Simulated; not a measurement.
# Point defect: Zn on a Ga site in GaP

Computed with DFT PBE, scalar-relativistic, plane waves, PAW. Settings: 420 eV cutoff, 2×2×2 k-mesh, Gaussian smearing of 0.01 eV, collinear spin in charge 0 alone.

Host crystal, relaxed:

```xyz
2
Lattice="0.0000 2.7526 2.7526 2.7526 0.0000 2.7526 2.7526 2.7526 0.0000" Properties=species:S:1:pos:R:3 pbc="T T T"
Ga    0.0000    0.0000    0.0000
P     4.1288    4.1288    4.1288
```

Supercell of 16 atoms, rows in host cell vectors: 0 -2 2; 0 0 2; -2 0 2. Atoms relax at the host's cell from a start displaced at random by 0.06 Å near the defect, so other minima may exist. The cell is small, so energies carry finite-size errors of tenths of an eV. The host's Kohn–Sham gap is 1.58 eV. Atoms are taken from and returned to the elements' standard states. Charged cells are corrected for image charges with the computed static dielectric tensor (mean 12.9) and aligned with the host's potential at far atoms (alignment terms reach 0.10 eV; the program doubts the alignment in some charges, where it is up to 0.10 eV). No band-filling term is added, and the Fermi level counts from the host's valence band top.

Defect: Zn on a Ga site set at (0.000, 0.000, 0.000) of the host cell. Before relaxation its nearest neighbours are 4 P at 2.38 Å.

| charge | E_f at the valence band top (eV) | over the neutral state (eV) | moment (μB) | largest move (Å) | atoms near the site |
| --- | --- | --- | --- | --- | --- |
| 0 | 0.75 | 0.00 | 0.25 | 0.03 | 3 P at 2.36 Å, 1 P at 2.40 Å |
| -1 | 1.09 | 0.35 | 0.00 | 0.05 | 4 P at 2.36 Å |

Among the charges computed the stable one is 0 at the valence band top, changing to -1 at 0.35 eV. In charge 0 the cell has partly filled bands: a level of the defect may be part filled, the carrier may sit in the host's bands, or levels may cross between the k points, so transitions that involve it are doubtful. Fractional moments come from partly filled bands of the small cell.

Cost: 3 runs of about 14 core-minutes in all, on Intel Xeon Processor @ 2.70GHz (shared hosts).